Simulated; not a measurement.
## ThMn2Si2: reading a single point

```
CELL_PARAMETERS angstrom
0.00000 4.04394 0.00000
4.04394 0.00000 0.00000
2.02197 2.02197 -5.27643
ATOMIC_POSITIONS crystal
Th 0.00000 0.00000 0.00000
Si 0.38600 0.38600 0.22800
Si 0.61400 0.61400 0.77200
Mn 0.75000 0.25000 0.50000
Mn 0.25000 0.75000 0.50000
```

Single point with PBE, no spin polarisation. Cutoff 420 eV, PAW datasets, 9×9×9 Γ-centred k mesh, fermi-dirac filling (width 0.1 eV).

Stress: The pressure is -9.6 GPa (compression positive), so with the atoms held at these fractions the cell would first shrink; the forces are large, so a full relaxation may end otherwise. The principal stresses -11.7, -8.5, -8.5 GPa differ, so its shape would change too.
Charges: Bader charges in e: Th +1.60, Mn +0.04, Si -0.84. In the mean Th gives up most and Si takes most.
Forces: The largest is on Si3 (and as large on other atoms): 2.25 eV/Å, components (0.00, 0.00, 2.25). It makes 180° with the line to a nearest neighbour, Si2 at 2.41 Å, pointing away from it.
Formation energy: -0.39 eV an atom against the elements' usual phases (free molecules for gases, crystals otherwise, with no correction for O₂ or N₂), so it is bound against them; other compounds may still compete. Relaxing would lower it.
At the Fermi level: It is a metal, with about 9.6 states/eV a cell as the mean within 0.25 eV of the Fermi level, mostly Mn d (83 %).

Origin: a database entry at a rescaled volume. Caveats: no spin polarisation, so a magnetic state may lie lower; forces this large suggest misplaced atoms in the database entry; atoms or cell far from equilibrium.

The run behind this (5 atoms in its input) needed 51 s (wall time) on one thread (processor not recorded). The program was a development build.
